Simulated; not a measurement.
Here is a calculation.

File input.yaml:

```yaml
crystal:
  lattice:
    - [2.3988000139, 1.3849478338, 4.4627087]
    - [-2.3988000139, 1.3849478338, 4.4627087]
    - [0.0, -2.7698956675, 4.4627087]
  atoms:
    - { symbol: Al, position: [0.69319815, 0.69319815, 0.69319815] }
    - { symbol: Al, position: [0.30680185, 0.30680185, 0.30680185] }
    - { symbol: Al, position: [0.5, 0.5, 0.5] }
    - { symbol: Al, position: [0.0, 0.0, 0.0] }
    - { symbol: O, position: [0.10797252, 0.39603771, 0.72036147] }
    - { symbol: O, position: [0.27963853, 0.89202748, 0.60396229] }
    - { symbol: O, position: [0.60396229, 0.27963853, 0.89202748] }
    - { symbol: O, position: [0.39603771, 0.72036147, 0.10797252] }
    - { symbol: O, position: [0.72036147, 0.10797252, 0.39603771] }
    - { symbol: O, position: [0.89202748, 0.60396229, 0.27963853] }
hamiltonian:
  xc: pbe
  pseudopotentials: { kind: nc, accuracy: standard }
kpoints:
  mp_grid: { grid: [7, 7, 7] }
scf:
  occupations: { method: fermi_dirac, width: 0.05 }
output:
  forces: true
  stress: true
  eigenvalues: true
relax:
  f_tol: 0.01
  max_steps: 40
  cell: { stress_tol: 0.05 }
```

Potentials or basis: PseudoDojo standard (PBE files).

Run with:

```bash
$ dft run input.yaml --threads 4 --pin off --max-ram 11264MiB --backend cpu --events-out ev --progress --plain --runs-dir out
```

Predict the band gap on the k mesh.

5.77 eV, indirect (least direct gap 5.78 eV).

Estimate the space group after relaxing (to 0.05 Å).

R-3 (No. 148).

Estimate the relaxed cell.

a = 5.312 Å, b = 5.312 Å, c = 5.312 Å, α = 54.23°, β = 54.23°, γ = 54.23°.

Forces in eV/Å, atoms in the order of the input:
```
Al   0.000  0.000  0.000
Al   0.000  0.000  0.000
Al   0.000  0.000  0.000
Al   0.000  0.000  0.000
O    0.000  0.000  0.002
O    0.000  0.000 -0.002
O    0.000  0.000 -0.002
O    0.000  0.000  0.002
O    0.000  0.000  0.002
O    0.000  0.000 -0.002
```

Caveat: odd divisions of the mesh miss points on the zone boundary, where band edges often lie, so the gap on the mesh can be too wide; the plane-wave basis is chosen anew once the cell has moved, so the energies of steps on either side of that aren't comparable. A k mesh can miss the band edges.

Time and hardware: the PBE cell relaxation behind this (10 atoms in its input) needed 78 s of wall time on 4 threads of Arm Neoverse V2, with a peak memory of 1 GiB. The host was shared, so the time is rough. The program was a development build.
